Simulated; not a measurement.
Relax this structure to zero stress and force, keeping its symmetry:

Space group P4/nmm:1 (No. 129). a = 4.381 Å, b = 4.381 Å, c = 8.982 Å, α = 90.00°, β = 90.00°, γ = 90.00°
```tsv
atom	site	symmetry	x	y	z
Sr	2c	4mm	0.0000	0.5000	0.6675
Sn	2c	4mm	0.5000	0.0000	0.9474
P	2c	4mm	0.0000	0.5000	0.3261
```

Computed with an electronic-structure code, DFT PBE, scalar-relativistic, plane waves, PAW.

Settings: cutoff 420 eV, Γ-centred mesh 8×8×4 on the computed 6-atom cell, Gaussian smearing of 0.10 eV; no spin polarisation.

What does it relax to?

The volume increases by 0.32 Å³/atom to 29.05 Å³/atom, and the energy falls by 1.4 meV/atom. Final structure:
```
Sr Sn P
1.0
     4.39054    0.00000    0.00000
     0.00000    4.39054    0.00000
     0.00000    0.00000    9.04206
Sr Sn P
2 2 2
Direct
  0.00000 0.50000 0.66611
  0.50000 0.00000 0.33389
  0.50000 0.00000 0.94742
  0.00000 0.50000 0.05258
  0.00000 0.50000 0.32721
  0.50000 0.00000 0.67279
```

Course of the relaxation (steps run on the plane waves of an earlier cell, and the basis is chosen afresh near the end, so energy and pressure can step there; trial steps that raised the energy were taken back; energies are free energies):

```
step E − E_final (meV/atom) largest force component (eV/Å) P (GPa) V (Å³/atom)
   1                     1.4                           0.234     0.65        28.74
   2                     0.6                           0.071    -0.23        29.20
   3                     0.1                           0.045    -0.04        29.06
   4                     0.0                           0.005     0.01        29.04
   5                     0.0                           0.005     0.01        29.04
   6                     0.0                           0.002     0.00        29.05
   7                     0.0                           0.002     0.00        29.05
```

Cost: 1 run of about 2 core-minutes, on Arm Neoverse V2 (shared hosts).